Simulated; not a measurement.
## ZrO2 with Se replacing O: field gradients at two levels of theory

Cell: a supercell of ZrO2 (space group Pca2_1) built from a structure deposited in the COD, with the ions relaxed around the defect (PBE).

```
CELL_PARAMETERS angstrom
-5.26000 5.06800 5.07700
5.26000 -5.06800 5.07700
5.26000 5.06800 -5.07700
ATOMIC_POSITIONS crystal
Zr 0.74708 0.86442 0.84948
Zr 0.23641 0.31848 0.88472
Zr 0.24416 0.86092 0.35535
Zr 0.74940 0.36559 0.35553
Zr 0.26733 0.14149 0.16890
Zr 0.74628 0.62766 0.13399
Zr 0.76726 0.13671 0.64529
Zr 0.28220 0.69370 0.66304
Zr 0.50557 0.61480 0.36987
Zr 0.98117 0.07306 0.34419
Zr 0.01096 0.61168 0.86982
Zr 0.53246 0.12815 0.87800
Zr 0.50334 0.39804 0.63879
Zr 0.97906 0.85782 0.62226
Zr 0.99716 0.39234 0.13510
Zr 0.48980 0.89928 0.13143
O 0.89244 0.74566 0.77589
O 0.43486 0.28088 0.80432
O 0.41337 0.76758 0.28042
O 0.89377 0.24676 0.26383
O 0.23159 0.37411 0.19638
O 0.71233 0.86144 0.20970
O 0.73576 0.37393 0.71626
O 0.24729 0.91515 0.71201
O 0.47739 0.51392 0.10227
O 0.98129 0.00775 0.10247
O 0.98748 0.56642 0.59248
O 0.48951 0.01048 0.60483
O 0.66706 0.63501 0.89725
O 0.13516 0.08844 0.89963
O 0.17168 0.62826 0.39478
O 0.67536 0.13812 0.40290
Se 0.19218 0.38248 0.61686
O 0.72493 0.87633 0.61158
O 0.74046 0.38819 0.12184
O 0.22971 0.88728 0.12361
O 0.52251 0.37017 0.39654
O 0.00438 0.84217 0.36472
O 0.02749 0.37054 0.87821
O 0.53944 0.89079 0.90117
O 0.27044 0.12894 0.41154
O 0.74931 0.62631 0.38820
O 0.78464 0.14111 0.90082
O 0.26643 0.67462 0.89962
O 0.48057 0.62187 0.60072
O 0.97542 0.07948 0.59458
O 0.98173 0.60853 0.09139
O 0.47638 0.12515 0.09741
```

Atoms are numbered from 1 in the order listed; like atoms form one site, named after its first atom.

First run. Computed with an electronic-structure code: DFT, PBE, plane waves and PAW, scalar-relativistic, 420 eV cutoff, Γ-centred 3×3×3 k-points, Fermi–Dirac smearing 0.01 eV.

```csv
site,atom,V_zz (10²¹ V/m²),η
Zr2,2,-11.04,0.60
Zr8,8,10.55,0.57
Zr10,10,7.37,0.54
Zr13,13,5.48,0.45
O18,18,2.76,0.61
O20,20,-2.69,0.50
O21,21,-0.99,0.99
O24,24,1.91,0.72
O27,27,2.43,0.62
Se,33,3.96,0.60
O34,34,-2.06,0.91
O44,44,1.60,0.95
O45,45,2.34,0.42
O46,46,-2.82,0.82
```

Second run. The same atoms and settings, except that the functional is r2SCAN and the cutoff is 500 eV.

Q: What does the second run give?

A: 

```tsv
site	atom	V_zz	η	change of V_zz
Zr2	2	-11.39	0.57	-0.35
Zr8	8	10.83	0.58	+0.28
Zr10	10	7.30	0.48	-0.07
Zr13	13	5.52	0.53	+0.04
O18	18	2.93	0.59	+0.17
O20	20	-2.91	0.51	-0.22
O21	21	1.05	0.96	–
O24	24	1.91	0.79	0.00
O27	27	2.67	0.72	+0.24
Se	33	4.28	0.56	+0.32
O34	34	-2.22	0.93	-0.16
O44	44	-1.73	0.96	–
O45	45	2.50	0.46	+0.16
O46	46	-3.02	0.84	-0.20
```

The largest change of V_zz along a kept axis is on Zr2, from -11.04 to -11.39. In per cent, |V_zz| changes by -1 to +3 on Zr, 0 to +10 on O, +8 on Se (all sites that start above 0.5, bar those whose gradient vanishes or changes sign or whose main axis turns by over 40°). On O44, O21 the largest principal value lies along another axis in the second run, so the two V_zz can't be compared directly. The table leaves out 34 of the 48 sites, with |V_zz| up to 9.38; their tensors move by 0.18 at most along any direction. The statements above cover all sites.

The defect repeats with the cell of 48 atoms, so it feels its images: sites between two images don't show the values beside a lone defect, and zeros or small values of η there can come from the images' arrangement. O and Zr carry a gradient in the pure host already, so the values there aren't the defect's effect alone. Without spin–orbit coupling (the program notes it for Zr) the gradients can shift by some per cent, and by up to a factor of two, as the program warns.
For the first run: The cell keeps the host's lattice, where the PBE pressure is 14 GPa.
For the second run: The cell keeps the host's lattice, where the r2SCAN pressure is 10 GPa.

Of two timed runs behind this (inputs of 48 atoms), the shorter took 2.6 min of wall time and the longer 7.1 min, on 4 threads of AMD EPYC 7R43 (Zen 3). Launch command: `dft run input.yaml --threads 4 --pin off --max-ram 8192MiB --backend cpu --events-out ev --progress --plain --runs-dir out`. The machines were shared, and the program was a development build.
